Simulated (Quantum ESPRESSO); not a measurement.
**MgO2 under changes of volume**

One of the cells (9.382 Å³/atom); the others are scaled copies at fixed shape and fractional positions:

```
Mg O
1.0
     4.82861    0.00000    0.00000
     0.00000    4.82861    0.00000
     0.00000    0.00000    4.82861
Mg O
4 8
Direct
  0.00000 0.00000 0.00000
  0.50000 0.00000 0.50000
  0.50000 0.50000 0.00000
  0.00000 0.50000 0.50000
  0.58942 0.91058 0.08942
  0.91058 0.08942 0.58942
  0.08942 0.58942 0.91058
  0.41058 0.41058 0.41058
  0.58942 0.58942 0.58942
  0.91058 0.41058 0.08942
  0.08942 0.91058 0.41058
  0.41058 0.08942 0.91058
```

The cell is a database's computed one.

- Program: Quantum ESPRESSO 7.5
- Functional: PBE
- Potentials or basis: SSSP 1.3 efficiency PBE
- Cutoff: 748 eV
- Density cutoff: 5987 eV
- k mesh: 6 × 6 × 6
- Occupations: fermi-dirac, width 0.05 eV
- Spin: no spin polarisation

```tsv
volume (Å³/atom)	energy over the lowest point (meV/atom)	pressure (GPa)	gap on the mesh (eV)	largest force (eV/Å)
8.819	?	?	?	?
9.007	26.27	12.4	4.21	0.238
9.194	13.77	8.6	4.08	0.099
9.382	5.49	5.1	3.97	0.031
9.569	1.02	2.1	3.85	0.153
9.757	0.00	-0.7	3.75	0.267
9.945	2.10	-3.3	3.64	0.374
```

Problem. What does the run at 8.819 Å³/atom give?

Solution. Energy over the lowest point 43.44 meV/atom; pressure 16.5 GPa; gap on the mesh 4.34 eV; largest force 0.386 eV/Å.

Worked out: A Birch-Murnaghan fit of order 3 (a polynomial in V^(-2/3)) to the other rows has its minimum at 9.72 Å³/atom with B0 = V·E''(V) = 140 GPa and B' = 4.3 at fixed shape and positions, which overstates the stiffness. It gives 43.54 meV/atom at 8.819 Å³/atom, against the run's 43.44, and -dE/dV = 16.9 GPa, against 16.5. A straight line through the other rows of the gap, of slope -5.71 eV per unit of ln V, extrapolates to 4.32 eV, against the run's 4.34.

Energies are extrapolated to zero smearing.

A mesh can miss the band edges.

Run times: 7 timed runs behind this (PBE single point; inputs of 12 atoms) needed 48 to 52 s of wall time each (median 52 s), on 2 MPI ranks of Arm Neoverse V2. Launch command: `OMP_NUM_THREADS=1 mpirun -n 2 pw.x -nk 2 -in pw.in > pw.out`. The hosts were shared with other jobs.
